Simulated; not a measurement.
Input of a run:

File input:

```
crystal:
  lattice:
    - [2.8140808407, 0.0, 0.0]
    - [-1.4070404204, 2.4370654964, 0.0]
    - [0.0, 0.0, 4.67899081]
  atoms:
    - { symbol: Ag, position: [0.0, 0.0, 0.5] }
    - { symbol: Pd, position: [0.6666666667, 0.3333333333, 0.0] }
hamiltonian:
  xc:
    exchange: hjs_pbesol
    correlation: pbesol
    exx: { coeff: 0.25, omega: 0.207 }
  pseudopotentials: { kind: paw }
kpoints:
  mp_grid: { grid: [6, 6, 3] }
scf:
  occupations: { method: fermi_dirac, width: 0.05 }
output:
  forces: true
  stress: true
  eigenvalues: true
relax:
  f_tol: 0.01
  max_steps: 40
  cell: { stress_tol: 0.05 }
```

(1) Estimate the relaxed cell.

(2) Estimate the band gap on the k mesh.

(3) Estimate the space group after relaxing (to 0.05 Å).

(4) Predict the relaxed volume.

Results:

(1) a = 2.799 Å, b = 2.799 Å, c = 4.558 Å, α = 90.00°, β = 90.00°, γ = 120.00°.

(2) none (metal or under the smearing width).

(3) P-6m2 (No. 187).

(4) 15.46 Å³/atom.

Caveat: the k mesh is coarse (spacing up to 0.45 Å⁻¹), so the values aren't converged, least of all with exact exchange; the PAW data sets come from PBE, with cores solved anew for the run's functional, which leaves a small shift of forces and pressure.

The HSEsol cell relaxation behind this (2 atoms in its input) took 43 s (wall time) on one NVIDIA H100 GPU, with 2 threads of AMD EPYC 7R13 (Zen 3). The host was shared, and the program was a development build.
